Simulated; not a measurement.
NaFeO2, 4 atoms in the cell. The structure is trigonal, space group R-3m (No. 166). Conventional cell: a = 3.018 Å, b = 3.018 Å, c = 16.011 Å, α = 90.00°, β = 90.00°, γ = 120.00°. Fe (site symmetry -3m) has 6 O at 2.06 Å as nearest neighbours. Around Na (site symmetry -3m) lie 6 O at 2.35 Å. O (site symmetry 3m) is surrounded by 3 Fe at 2.06 Å and 3 Na at 2.35 Å. The cell is a database's computed one.

```yaml
Program: an electronic-structure code
Task: band structure
Functional: PBEsol
Potentials_or_basis: built-in PAW
Cutoff: "420 eV (not typed: the program's choice for these potentials)"
k_mesh: 7 × 7 × 7
Occupations: fermi-dirac, width 0.05 eV
Spin: collinear spin, ferromagnetic start
Starting_moments: "[3.0, 0.0, 0.0, 0.0] μB"
Path: "[[\"G\", \"L\", \"B1\"], [\"B\", \"Z\", \"G\", \"X\"], [\"Q\", \"F\", \"P1\", \"Z\"], [\"L\", \"P\"]]"
Points_for_each_segment_of_the_path: 14
```

Potentials or basis: built-in PAW.

Launch:

```console
$ dft run input.yaml --threads 2 --pin off --max-ram 5632MiB --backend cpu --events-out ev --progress --plain --runs-dir out
```

Hardware: 2 threads of Arm Neoverse V2, on a shared host.

Problem. How long does it take, and how much memory?

Solution. Wall time 6.8 s on 2 threads of Arm Neoverse V2 (shared host), peak memory 0.39 GiB. Counts: scf iterations 15, plane waves 809, k points 44, bands 29.
